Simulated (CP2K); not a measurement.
**TaSe2 in CP2K: convergence with cutoff ry**

The system is TaSe2.

```xyz
3
Lattice="3.5098 0.0000 0.0000 -1.7549 3.0396 0.0000 0.0000 0.0000 6.5996" Properties=species:S:1:pos:R:3 pbc="T T T"
Ta    0.1252    0.0782    0.1606
Se   -0.0536    2.0895    1.5446
Se    1.7438    1.1215    4.8685
```

The cell comes from a database or a generator and needn't be the stable form of this composition.

The cell isn't the ideal one: atoms moved at random, drawn with an rms of 0.15 Å.

| Item | Value |
| --- | --- |
| Program | CP2K 2026.2 |
| Task | single point |
| Functional | PBE |
| Potentials or basis | GTH_POTENTIALS Ta GTH-PBE-q13, Se GTH-PBE-q6; DZVP-MOLOPT-SR-GTH basis |
| Density cutoff | 1225 eV |
| k mesh | 7 × 7 × 3 |
| Occupations | fermi-dirac, width 0.01 eV |
| Spin | no spin polarisation |

These are the settings of the first run; the series varies cutoff ry, with any setting tied to it.

Hardware: 1 thread of Arm Neoverse V1, on a shared host.

Task: The values tried are 90 Ry, 140 Ry, 190 Ry, 250 Ry, 320 Ry, 380 Ry, 450 Ry, 560 Ry, 720 Ry, loosest first. From which on does the pressure stay within 0.1 GPa of the tightest run that finished?

Result: From 140 Ry on.

```tsv
cutoff ry	energy less the tightest run, at zero smearing (meV/atom)	pressure (GPa)	largest force (eV/Å)	SCF cycles	CPU time (s)	peak memory (GiB)
90 Ry	-0.69	4.72	5.521	16	29	0.21
140 Ry	0.06	4.52	5.343	16	27	0.21
190 Ry	0.34	4.50	5.456	16	30	0.23
250 Ry	0.11	4.50	5.447	16	30	0.25
320 Ry	-0.01	4.51	5.456	16	30	0.27
380 Ry	0.00	4.51	5.452	16	29	0.29
450 Ry	0.00	4.51	5.452	16	31	0.31
560 Ry	0.00	4.51	5.451	16	33	0.37
720 Ry	0.00	4.51	5.451	16	35	0.43
```

Against the tightest run, the energy stays within 1 meV/atom from 90 Ry on; the largest force stays within 0.005 eV/Å from 190 Ry on. The tightest run that finished is the yardstick and may itself not be fully converged.

Caveat, for the tightest run too: the basis of atomic orbitals isn't converged, which shifts pressures, moduli and gaps. Spin-orbit coupling is left out, which matters for the levels of Ta.
